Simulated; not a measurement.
**7 guesses for SiTe₂ and where they end**

Theory: DFT PBE, scalar-relativistic, plane waves, PAW. Settings: cutoff 420 eV, Γ-centred meshes spaced at most about 0.3 Å⁻¹, and about 0.25 Å⁻¹ or finer for metals (2π included), Gaussian smearing. No spin polarisation in the final relaxations.

Each guess was relaxed in cell and atoms at zero pressure, within the symmetry of its start. Temperature and zero-point effects are left out. Coordination counts Te atoms around Si (those within 1.25 times the shortest such distance or 1.15 times the sum of covalent radii; a plus sign parts nearer from farther groups; the shortest distance is added where it is long for a bond).

| guess | made from | start group | V start (Å³/atom) | end group | V end (Å³/atom) | coordination at the end | gap on mesh (eV) | E over the lowest end (meV/atom) |
| --- | --- | --- | --- | --- | --- | --- | --- | --- |
| 1 | random cell | F-43m | 29.0 | F-43m | 30.5 | Si 4+6 from 3.1 Å | 0 | 675 |
| 2 | random cell | P4mm | 30.8 | P4/mmm | 39.6 | Si 8 from 4.1 Å | 0 | 685 |
| 3 | random cell | Cmmm | 30.4 | Cmmm | 31.7 | Si 2 | 0 | 479 |
| 4 | random cell | P4_2/nmc | 30.8 | P4_2/nmc | 28.3 | Si 4+4 | 0 | 263 |
| 5 | random cell | Pmm2 | 31.7 | Pmm2 | 45.0 | Si 3+1 | 0 | 350 |
| 6 | random cell | Immm | 33.9 | ? | ? | ? | ? | ? |
| 7 | a Materials Project cell | P-3m1 | 29.5 | P-3m1 (cadmium iodide) | 30.4 | Si 6 | 0 | 0 |

Guess 6 as it starts:

```cif
data_structure
_symmetry_space_group_name_H-M 'Immm'
_symmetry_Int_Tables_number 71
_cell_length_a 4.6714
_cell_length_b 5.2796
_cell_length_c 8.2587
_cell_angle_alpha 90.000
_cell_angle_beta 90.000
_cell_angle_gamma 90.000
_cell_volume 203.68
loop_
_atom_site_label
_atom_site_type_symbol
_atom_site_symmetry_multiplicity
_atom_site_Wyckoff_symbol
_atom_site_fract_x
_atom_site_fract_y
_atom_site_fract_z
_atom_site_occupancy
Si1 Si 2 d 0.00000 0.50000 0.00000 1
Te1 Te 4 j 0.50000 0.00000 0.77656 1
```

Task: Fill in the missing row: what does this guess relax into, and where does it rank?

Result: It ends in space group I4/mmm (No. 139), with a = 5.180 Å, c = 13.524 Å, 60.5 Å³/atom and a gap of 1.49 eV. It lies 0.52 eV/atom over the lowest end, above guess 3 and below guess 1. Counting Te atoms around Si, this end has Si 2 and the lowest (guess 7) has Si 6.

```
Si Te
1.0
    -2.58997    2.58997    6.76194
     2.58997   -2.58997    6.76194
     2.58997    2.58997   -6.76194
Si Te
1 2
Direct
  0.00000 0.00000 0.00000
  0.16975 0.16975 0.00000
  0.83025 0.83025 0.00000
```

Energies over the elements count from the elements' standard structures at the same level, with no fitted energy shifts.

Task: Is the lowest end bound against the elements?

Result: No: its formation energy is +0.05 eV/atom. A positive value: parting into the elements would lower its energy.

For metals, differences of a few meV/atom aren't resolved. Weakly bound directions are ill-defined at this level, which has no dispersion term (P-3m1, Cmmm, I4/mmm, P4/mmm), and this can change margins and order among such cells. Spin–orbit coupling, which can matter for Te, is left out. Kohn–Sham gaps at this level usually fall short of measured ones. The missing spin–orbit coupling can work the other way here. The reference form of Te is held partly by dispersion forces, which this level lacks. Cells relaxed within their symmetry can be saddle points. The part of the Crystallography Open Database at hand lists SiTe2 in space group No. 164; sharing a group (P-3m1) doesn't make a cell the listed structure. Some types were kept out of the candidates beforehand, so the set may lack a known form.

Timing: 7 of the runs behind this (PBE cell relaxation; inputs of 3 to 6 atoms) took 79 s to 16 min of wall time each (median 2.8 min), on one thread of Intel Xeon Platinum 8259CL (Skylake/Cascade Lake). Launch command: `dft run input.yaml --threads 1 --pin off --max-ram 2560MiB --backend cpu --events-out ev --progress --plain --runs-dir out`. The hosts were shared with other jobs. The program was a development build.
